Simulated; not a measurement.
Computed with an electronic-structure code, DFT PBE, scalar-relativistic, plane waves, PAW. Cutoff 420 eV, Γ-centred meshes of about 0.25 Å⁻¹ or finer for metals and 0.3 Å⁻¹ for insulators (2π included), Gaussian smearing. No spin polarisation. Cell and atoms relax within the symmetry of the start, first on a coarse mesh.

One candidate of a structure search for Rb₂PdC₂ was a random cell (Cmcm), with a guessed size:

```
CELL_PARAMETERS angstrom
3.14501 -3.17093 0.00000
3.14501 3.17093 0.00000
0.00000 0.00000 12.43932
ATOMIC_POSITIONS crystal
Rb 0.50000 0.50000 0.00000
Rb 0.50000 0.50000 0.50000
Rb 0.14576 0.85424 0.25000
Rb 0.85424 0.14576 0.75000
Pd 0.00000 0.00000 0.00000
Pd 0.00000 0.00000 0.50000
C 0.75422 0.24578 0.34518
C 0.24578 0.75422 0.84518
C 0.75422 0.24578 0.15482
C 0.24578 0.75422 0.65482
```

Q: What does it relax into?

A: It goes from Cmcm at 24.8 Å³/atom to Cmcm at 30.5 Å³/atom. Conventional cell: a = 6.048 Å, b = 9.778 Å, c = 10.305 Å. Rb on a site of symmetry 2/m has 2 Pd at 3.02 Å, 2 Rb at 3.61 Å, 4 C at 3.64 Å and 4 C at 4.45 Å; Rb on a site of symmetry m2m is surrounded by 2 C at 3.00 Å, 2 Pd at 3.49 Å, 2 Rb at 3.61 Å and 4 C at 3.66 Å; around Pd lie 2 C at 2.02 Å, 2 Rb at 3.02 Å, 2 C at 3.26 Å and 2 Rb at 3.49 Å; C has 1 C at 1.27 Å, 1 Pd at 2.02 Å, 1 Rb at 3.00 Å, 1 Pd at 3.26 Å and 4 Rb at 3.64–3.66 Å.

```xyz
10
Lattice="3.0242 -4.8888 0.0000 3.0242 4.8888 0.0000 0.0000 0.0000 10.3046" Properties=species:S:1:pos:R:3 pbc="T T T"
Rb    3.0242    0.0000    0.0000
Rb    3.0242    0.0000    5.1523
Rb    3.0242    2.5297    2.5762
Rb    3.0242   -2.5297    7.7285
Pd    0.0000    0.0000    0.0000
Pd    0.0000    0.0000    5.1523
C     3.0242   -4.3184    3.2127
C     3.0242    4.3184    8.3651
C     3.0242   -4.3184    1.9396
C     3.0242    4.3184    7.0919
```

Q: How far does this end lie above the lowest Rb₂PdC₂ cell of the search, and what is that cell?

A: It lies 161 meV/atom above the lowest cell, into which a cell as deposited in COD also relaxes. Space group P-3m1 (No. 164), trigonal, a = 5.464 Å, c = 5.290 Å. Around Rb lie 3 C at 3.20 Å, 3 Pd at 3.48 Å, 3 C at 3.63 Å and 3 Rb at 3.93 Å; Pd is surrounded by 2 C at 2.01 Å, 2 C at 3.28 Å and 6 Rb at 3.48 Å; C has 1 C at 1.27 Å, 1 Pd at 2.01 Å, 3 Rb at 3.20 Å, 1 Pd at 3.28 Å and 3 Rb at 3.63 Å. Counting C atoms around Pd and Rb (those within 1.25 times the shortest such distance or 1.15 times the sum of covalent radii, 1.27 where that leaves under three; a plus sign parts nearer from farther groups; the shortest distance is added where it exceeds 1.18 times the sum of covalent radii; a slash parts the counts of unlike sites), the guess's end has Rb 2+4/4+4 from 3.6 Å, Pd 2 and the lowest cell has Rb 3+3, Pd 2. The guess's end and the lowest cell both hold C–C pairs. The lowest cell has 27.4 Å³/atom and a gap of 1.53 eV on its mesh, against a gap of 1.35 eV for the guess's end.

Kohn–Sham gaps at this level usually fall short of measured ones. The guess's end is held by its symmetry and can be a saddle point. Forms with larger cells weren't tried and may lie lower. Some types were kept out of the candidates beforehand, so the set may lack a known form.

Time and hardware: 5 of the runs behind this (PBE cell relaxation; inputs of 5 to 10 atoms) took 8.1 to 60 s of wall time each (median 9 s), on one thread of AMD EPYC 9R45 (Zen 5). Launch command: `dft run input.yaml --threads 1 --pin off --max-ram 2560MiB --backend cpu --events-out ev --progress --plain --runs-dir out`. The hosts were shared, and the program was a development build.
